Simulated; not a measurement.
**Be$_{2}$C: Co on a Be site**

These are results of an electronic-structure code, DFT PBE, scalar-relativistic, plane waves, PAW, not measurements. Run with 420 eV cutoff, 2×2×2 k-mesh, shifted by half a step, Gaussian smearing of 0.01 eV, collinear spin.

Host crystal, relaxed:

```
Be C
1.0
     0.00000    2.16420    2.16420
     2.16420    0.00000    2.16420
     2.16420    2.16420    0.00000
Be C
2 1
Direct
  0.75000 0.75000 0.75000
  0.25000 0.25000 0.25000
  0.00000 0.00000 0.00000
```

Supercell of 48 atoms, rows in host cell vectors: -3 1 1; 1 1 -3; 1 -3 1. Atoms relax at the host's cell, keeping the symmetry that the supercell leaves at the site. The cell is small, so energies carry finite-size errors of tenths of an eV. The host's Kohn–Sham gap is 1.17 eV. Atoms are taken from and returned to the elements' standard states. Charged cells are corrected for image charges with the computed static dielectric tensor (mean 14.9) and aligned with the host's potential at far atoms (alignment terms reach 0.51 eV; the program doubts the alignment in some charges, where it is up to 0.51 eV). No band-filling term is added, and the Fermi level counts from the host's valence band top.

Defect: Co on a Be site set at (0.750, 0.750, 0.750) of the host cell. Before relaxation its nearest neighbours are 4 C at 1.87 Å, 6 Be at 2.16 Å.

| charge | E_f at the valence band top (eV) | over the neutral state (eV) | moment (μB) | largest move (Å) | atoms near the site |
| --- | --- | --- | --- | --- | --- |
| +1 | 3.87 | 0.62 | 4.00 | 0.08 | 4 C at 1.96 Å, 6 Be at 2.22 Å |
| 0 | 3.25 | 0.00 | 3.00 | 0.10 | 4 C at 1.98 Å, 6 Be at 2.20 Å |
| -1 | 3.84 | 0.59 | 2.00 | 0.13 | 4 C at 2.00 Å, 6 Be at 2.18 Å |

Among the charges computed the stable one is 0 at the valence band top, changing to -1 at 0.59 eV. In charge +1 the extra carrier would gain by moving to a band edge of the host, so it isn't bound in the gap. In charge +1, -1 the cell has partly filled bands: a level of the defect may be part filled, the carrier may sit in the host's bands, or levels may cross between the k points, so transitions that involve it are doubtful.

Run times: 7 of the runs behind this (inputs of 2 to 48 atoms) needed 2.5 to 45 s of wall time each (median 39 s), on 1 to 4 threads of Arm Neoverse V1 (where recorded). For example: PBE single point, 3.2 s on 4 threads; PBE relaxation (3 runs), 39 to 44 s each on 4 threads. This isn't a like-for-like benchmark. Some machines were shared with other jobs. The program was a development build.
